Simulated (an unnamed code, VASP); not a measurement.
# TiB in VASP and in the unnamed code

File INCAR:

```
PREC = Accurate
ENCUT = 600
EDIFF = 1E-6
ISMEAR = 0
SIGMA = 0.1
LREAL = F
LASPH = T
NELM = 100
ALGO = Normal
ISIF = 3
LWAVE = F
LCHARG = F
GGA = PE
IBRION = 2
NSW = 100
EDIFFG = -0.05
```

The input KPOINTS:

```
Automatic mesh
0
Gamma
  8 8 8
```

Contents of POSCAR:

```
TiB
1.0
    0.0000000000      2.1010000000      2.1010000000
    2.1010000000      0.0000000000      2.1010000000
    2.1010000000      2.1010000000      0.0000000000
Ti B
1 1
Direct
    0.7500000000      0.7500000000      0.7500000000
    0.0000000000      0.0000000000      0.0000000000
```

Input for the unnamed code:

```yaml
crystal:
  lattice:
    - [0.0, 2.101, 2.101]
    - [2.101, 0.0, 2.101]
    - [2.101, 2.101, 0.0]
  atoms:
    - { symbol: Ti, position: [0.75, 0.75, 0.75] }
    - { symbol: B, position: [0.0, 0.0, 0.0] }
basis:
  ecutwfc: 420
kpoints:
  mp_grid: { grid: [8, 8, 8] }
hamiltonian:
  xc: pbe
scf:
  occupations: { method: gaussian, width: 0.1 }
output:
  forces: true
  stress: true
  eigenvalues: true
relax:
  adjacent_minimum: "off"
  f_tol: 0.05
  max_steps: 80
  cell: { stress_tol: 0.5 }
```

Alike in both runs: task relaxation of cell and atoms; functional PBE; k mesh 8 × 8 × 8; occupations gaussian, width 0.1 eV; no spin polarisation.

|  | VASP | unnamed code |
| --- | --- | --- |
| version | VASP 6.6.1 | unnamed code |
| potentials or method | VASP PAW PBE potentials, release 64 (Ti_sv, B) | scalar-relativistic, plane waves, PAW |
| plane-wave cutoff (eV) | 600 | 420 |
| valence electrons in the cell | 15 | 15 |

|  | VASP | unnamed code | unnamed code less VASP |
| --- | --- | --- | --- |
| gap on the k mesh at the Fermi level, each at its own relaxed structure (eV) | none | none | - |
| relaxed volume (Å³/atom) | 15.18 | 15.25 | +0.072 |
| relaxed cell length with the largest relative difference (Å) | 3.501 | 3.507 | +0.0055 |
| energy change over the relaxation (meV/atom) | -1540 | -1546 | -6.3 |

A gap of «none» marks a metal or a gap that the smearing closes.

Caveats: the volume moved by over 15 %; the volume moved by +64 % from the deposited cell, more than functionals usually miss. Zero-point motion and thermal expansion aren't in these numbers. PBE usually gives volumes a little too large and moduli too small.
